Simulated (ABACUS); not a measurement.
**AlAs under changes of volume**

One of the cells (22.675 Å³/atom); the others are scaled copies at fixed shape and fractional positions:

```
As Al
1.0
     0.00000    2.83040    2.83040
     2.83040    0.00000    2.83040
     2.83040    2.83040    0.00000
As Al
1 1
Direct
  0.75000 0.75000 0.75000
  0.00000 0.00000 0.00000
```

| Item | Value |
| --- | --- |
| Program | ABACUS 3.10.1 |
| Functional | PBE |
| Potentials or basis | PseudoDojo NC SR 0.4.1 PBE standard |
| Cutoff | 1361 eV |
| Density cutoff | 5442 eV |
| Basis | DZP LCAO (the cutoffs set its grid) |
| k mesh | 8 × 8 × 8 |
| Occupations | fermi-dirac, width 0.05 eV |
| Spin | no spin polarisation |

| volume (Å³/atom) | energy over the lowest point (meV/atom) | pressure (GPa) | gap on the mesh (eV) |
| --- | --- | --- | --- |
| 21.314 | ? | ? | ? |
| 21.768 | 41.37 | 7.2 | 1.40 |
| 22.221 | 23.67 | 5.3 | 1.44 |
| 22.675 | 11.30 | 3.5 | 1.48 |
| 23.128 | 3.48 | 2.0 | 1.52 |
| 23.582 | 0.00 | 0.5 | 1.55 |
| 24.035 | 0.29 | -0.7 | 1.59 |

Task: What does the run at 21.314 Å³/atom give?

Result: Energy over the lowest point 64.67 meV/atom; pressure 9.3 GPa; gap on the mesh 1.35 eV.

Worked out: A Birch-Murnaghan fit of order 3 (a polynomial in V^(-2/3)) to the other rows has its minimum at 23.77 Å³/atom with B0 = V·E''(V) = 67 GPa and B' = 4.5. It gives 64.88 meV/atom at 21.314 Å³/atom, against the run's 64.67, and -dE/dV = 9.4 GPa, against 9.3. A straight line through the other rows of the gap, of slope 1.9 eV per unit of ln V, extrapolates to 1.36 eV, against the run's 1.35.

Energies are extrapolated to zero smearing.

Caveats: the atomic orbitals were generated for these runs and aren't a published set; the basis of atomic orbitals isn't converged, which shifts pressures, moduli and gaps.

A mesh can miss the band edges. Spin-orbit coupling on As is left out.

Time and hardware: 7 timed runs behind this (PBE equation of state; inputs of 2 atoms) took 3.9 to 4.7 s of wall time each (median 4.4 s), on 4 MPI ranks of Intel Xeon at 2.8 GHz (Skylake/Cascade Lake). Launch command: `OMP_NUM_THREADS=1 mpirun -np 4 abacus > log`. The hosts were shared with other jobs, which can slow a run.
